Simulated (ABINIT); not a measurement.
Here is an ABINIT 10.8.3 (patched build) calculation.

File run.abi:

```
# Pseudopotentials
pp_dirpath "./"
pseudos "Pt.GGA_PBE-JTH.xml, Al.GGA_PBE-JTH.xml"

# Structure
acell 3*1.0 Angstrom
rprim
     3.0915460000     0.0000000000     0.0000000000
     0.0000000000     3.0915460000     0.0000000000
     0.0000000000     0.0000000000     3.0915460000
ntypat 2
znucl 78 13
natom 2
typat 1 2
xred
     0.5000000000     0.5000000000     0.5000000000
     0.0000000000     0.0000000000     0.0000000000

# Plane-wave basis
ecut 517.016339 eV
pawecutdg 38.0
pawxcdev 0

# k points
kptopt 1
ngkpt 9 9 9
nshiftk 1
shiftk 0.0 0.0 0.0

# Exchange and correlation
ixc 23

# Bands and occupations
nband 11
occopt 3
tsmear 0.00183747

# SCF cycle
nstep 100
tolvrs 1.0e-9

# Output
iomode 3
prtwf 0
prteig 0
prtebands 0
prtden 1
prtvha 1
prtvclmb 1
prtpot 1
```

Potentials or basis: JTH PAW PBE v2.0.

Launch:

```sh
$ abinit run.abi > log 2>&1
```

(1) Estimate the band gap on the k mesh.

(2) Predict the pressure.

Results:

(1) none (metal or under the smearing width).

(2) -4.7 GPa.

Caveat: the PAW data sets were made with another functional, which shifts forces and pressure a little.

Timing: the WC single point behind this (2 atoms in its input) took 9.9 s on one thread of Intel Xeon 6975P-C (Granite Rapids). The host was shared with other jobs, which can slow a run.
